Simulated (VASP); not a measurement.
The system is CaCl2.

```
Ca Cl
1.0
     6.40524    0.00000    0.00000
     0.00000    6.40524    0.00000
     0.00000    0.00000    4.18433
Ca Cl
2 4
Direct
  0.00000 0.00000 0.00000
  0.50000 0.50000 0.50000
  0.19680 0.80320 0.50000
  0.30320 0.30320 0.00000
  0.80320 0.19680 0.50000
  0.69680 0.69680 0.00000
```

The cell comes from a database or a generator and needn't be the stable form of this composition.

```yaml
Program: VASP 6.6.1
Task: relaxation of cell and atoms
Functional: RPBE
Potentials_or_basis: VASP PAW PBE potentials, release 64 (Ca_sv, Cl)
Cutoff: 600 eV
k_mesh: 4 × 4 × 7
Occupations: fermi-dirac, width 0.05 eV
Spin: no spin polarisation
```

At the start: pressure 2.6 GPa; volume 28.61 Å³/atom.

Problem. How do energy, volume and symmetry change on relaxing?

Solution. Over 14 steps the energy falls by 17.3 meV/atom and the volume is 30.96 Å³/atom (+8.2 %); space group P4_2/mnm (No. 136, to 0.05 Å).

The path:
```csv
step,energy change (eV),largest force (eV/Å),pressure (GPa),volume (Å³)
1,0.0000,0.0224,2.58,171.67
2,-0.0993,0.0522,0.28,183.35
3,-0.1007,0.0618,-0.04,185.16
4,-0.1007,0.0605,0.04,184.88
5,-0.1021,0.0451,0.03,185.02
6,-0.1037,0.0090,0.04,185.37
7,-0.1037,0.0064,0.05,185.40
8,-0.1038,0.0070,-0.02,185.79
9,-0.1038,0.0068,-0.01,185.73
10,-0.1038,0.0063,0.01,185.74
11,-0.1038,0.0069,-0.01,185.77
12,-0.1038,0.0070,-0.01,185.77
13,-0.1038,0.0071,-0.01,185.75
14,-0.1038,0.0042,-0.01,185.75
```

Final structure:
```cif
data_structure
_symmetry_space_group_name_H-M 'P 1'
_symmetry_Int_Tables_number 1
_cell_length_a 6.5987
_cell_length_b 6.5987
_cell_length_c 4.2659
_cell_angle_alpha 90.000
_cell_angle_beta 90.000
_cell_angle_gamma 90.000
_cell_volume 185.75
loop_
_atom_site_label
_atom_site_type_symbol
_atom_site_fract_x
_atom_site_fract_y
_atom_site_fract_z
_atom_site_occupancy
Ca1 Ca 0.00000 0.00000 0.00000 1
Ca2 Ca 0.50000 0.50000 0.50000 1
Cl1 Cl 0.19560 0.80440 0.50000 1
Cl2 Cl 0.30440 0.30440 0.00000 1
Cl3 Cl 0.80440 0.19560 0.50000 1
Cl4 Cl 0.69560 0.69560 0.00000 1
```

Caveat: the PAW data sets were made with another functional, which shifts forces and pressure a little.

The RPBE cell relaxation behind this (6 atoms in its input) took 18 min (wall time) on one MPI rank of Intel Xeon Platinum 8375C (Ice Lake). Command: `mpirun -np 1 vasp_std > vasp.out`. The host was shared with other jobs.
